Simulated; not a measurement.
Single points with r2SCAN, PAW, spin-restricted, at the geometries given.

Problem. Rank them by the largest force on an atom, smallest first.
A.
ZrSiRu (500 eV, 6×6×9 mesh on the cell that ran, as a rule the primitive one, fermi-dirac 0.1 eV)
```cif
data_structure
_symmetry_space_group_name_H-M 'P-62m'
_symmetry_Int_Tables_number 189
_cell_length_a 6.7395
_cell_length_b 6.7395
_cell_length_c 3.7023
_cell_angle_alpha 90.000
_cell_angle_beta 90.000
_cell_angle_gamma 120.000
_cell_volume 145.63
loop_
_atom_site_label
_atom_site_type_symbol
_atom_site_symmetry_multiplicity
_atom_site_Wyckoff_symbol
_atom_site_fract_x
_atom_site_fract_y
_atom_site_fract_z
_atom_site_occupancy
Ru1 Ru 3 f 0.00000 0.75200 0.00000 1
Zr1 Zr 3 g 0.00000 0.42000 0.50000 1
Si1 Si 1 b 0.00000 0.00000 0.50000 1
Si2 Si 2 c 0.66667 0.33333 0.00000 1
```
B.
RhPb2 (500 eV, 8×8×8 mesh on the cell that ran, as a rule the primitive one, fermi-dirac 0.1 eV)
Space group I4/mcm (No. 140). a = 6.711 Å, b = 6.711 Å, c = 5.863 Å, α = 90.00°, β = 90.00°, γ = 90.00°
| atom | site | symmetry | x | y | z |
| --- | --- | --- | --- | --- | --- |
| Rh | 4a | 422 | 0.0000 | 0.0000 | 0.2500 |
| Pb | 8h | m.2m | 0.1660 | 0.6660 | 0.0000 |
C.
BiTeSe2 (500 eV, 6×6×6 mesh on the cell that ran, as a rule the primitive one, gaussian 0.0608 eV)
```
Se Te Bi
1.0
     0.00000    6.49251    0.00000
     6.49251    0.00000    0.00000
     3.24626    3.24626   -6.20263
Se Te Bi
4 2 2
Direct
  0.37500 0.38500 0.75000
  0.61500 0.12500 0.25000
  0.87500 0.86500 0.75000
  0.13500 0.62500 0.25000
  0.00000 0.00000 0.00000
  0.75000 0.25000 0.50000
  0.50000 0.50000 0.00000
  0.25000 0.75000 0.50000
```

Solution. B (0.04 eV/Å), C (0.37 eV/Å), A (0.55 eV/Å).

Origins: RhPb2, a database entry at a rescaled volume; ZrSiRu, a database entry at a rescaled volume; BiTeSe2, a known structure type with other elements, at an estimated volume. Caveats for one or more cells: many states at the Fermi level without spin polarisation, so a magnetic state may lie lower.

Timing: 3 timed runs behind this (inputs of 6 to 9 atoms) needed 2 to 5.7 min of wall time each, on one thread (processor not recorded). The program was a development build.
